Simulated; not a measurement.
# CuCl: energy and pressure over a range of volumes

An exercise on one series of results from a longer session: the logs are not shown, and one member is left open.

Program: an electronic-structure code. Level of theory: DFT r²SCAN, scalar-relativistic. These are calculated values, not measurements.

1 further run of the same task is left out (it didn't finish).

## Starting point

Symmetry: R3m, No. 160, trigonal system. The conventional cell has a = 3.811 Å, b = 3.811 Å, c = 9.163 Å, α = 90.00°, β = 90.00°, γ = 120.00°. Cu (site symmetry 3m) has 4 Cl at 2.31 to 2.34 Å as nearest neighbours. Cl (site symmetry 3m) is surrounded by 4 Cu at 2.31 to 2.34 Å.

Structure file:

```cif
data_structure
_symmetry_space_group_name_H-M 'R3m:H'
_symmetry_Int_Tables_number 160
_cell_length_a 3.8106
_cell_length_b 3.8106
_cell_length_c 9.1630
_cell_angle_alpha 90.000
_cell_angle_beta 90.000
_cell_angle_gamma 120.000
_cell_volume 115.23
loop_
_atom_site_label
_atom_site_type_symbol
_atom_site_symmetry_multiplicity
_atom_site_Wyckoff_symbol
_atom_site_fract_x
_atom_site_fract_y
_atom_site_fract_z
_atom_site_occupancy
Cu1 Cu 3 a 0.33333 0.66667 0.67797 1
Cl1 Cl 3 a 0.33333 0.66667 0.42236 1
```

The file gives the conventional cell by its symmetry; the runs use the cell typed in the input.

The cell is one relaxed in the Materials Project, used as it stands.

Atoms are numbered in the order of the input: Cu1, Cl2.

Set-up of the first run:

input.yaml reads:

```yaml
crystal:
  lattice:
    - [1.86673397, 1.0777593601, 2.9925127928]
    - [-1.86673397, 1.0777593601, 2.9925127928]
    - [0.0, -2.1555187202, 2.9925127928]
  atoms:
    - { symbol: Cu, position: [0.01130603, 0.01130603, 0.01130603] }
    - { symbol: Cl, position: [0.75569264, 0.75569264, 0.75569264] }
kpoints:
  mp_grid: { grid: [10, 10, 10] }
scf:
  occupations: { method: fermi_dirac, width: 0.03 }
hamiltonian:
  xc: r2scan
  pseudopotentials: { kind: all_electron, lapw: { basis_error: 0.001 } }
output:
  forces: true
  stress: true
  eigenvalues: true
```

The run is started by

```
$ dft run input.yaml --threads 1 --pin off --max-ram 2048MiB --backend cpu --events-out ev --progress --plain --runs-dir out
```

Among the steps run: Volume × 0.9405, LAPW; Volume × 0.9405, PAW; Volume × 0.9405, crystal datasets; Volume × 0.97, LAPW; Volume × 0.97, PAW; Volume × 1.03, LAPW; Volume × 1.03, PAW; Volume × 1.06, LAPW; Volume × 1.06, PAW; Volume × 1.06, crystal datasets.

One of the session's tables, all rows but one given; the rest of the session is left out.

```
          method  volume (Å³/atom)  gap on the k mesh (eV)  largest force (eV/Å)
            LAPW            18.062                    1.09                 0.026
            LAPW            18.628                    1.02                 0.023
            LAPW            19.204                    0.95                 0.020
            LAPW            19.781                    0.89                 0.018
            LAPW            20.357                    0.83                 0.015
             PAW            18.062                    1.09                 0.026
             PAW            18.628                    1.02                 0.023
             PAW            19.204                    0.95                 0.020
             PAW            19.781                    0.89                 0.018
             PAW            20.357                       ?                     ?
crystal datasets            18.062                    1.09                 0.026
crystal datasets            19.204                    0.95                 0.020
crystal datasets            20.357                    0.83                 0.015
```

Estimate the missing values for PAW, 20.357.

**Answer.** gap on the k mesh (eV): 0.84; largest force (eV/Å): 0.016. In the column «gap on the k mesh (eV)» it lies between crystal datasets, 20.357 (0.83) and LAPW, 19.781 (0.89).

Caveats from the session: Shape and positions are held, so a fully relaxed modulus can be lower. Warnings in the runs' records: crystal datasets made.

Run times: 13 timed runs behind this (inputs of 2 atoms) took 16 to 74 s of wall time each (median 46 s), on one thread (processor not recorded). The program was a development build.
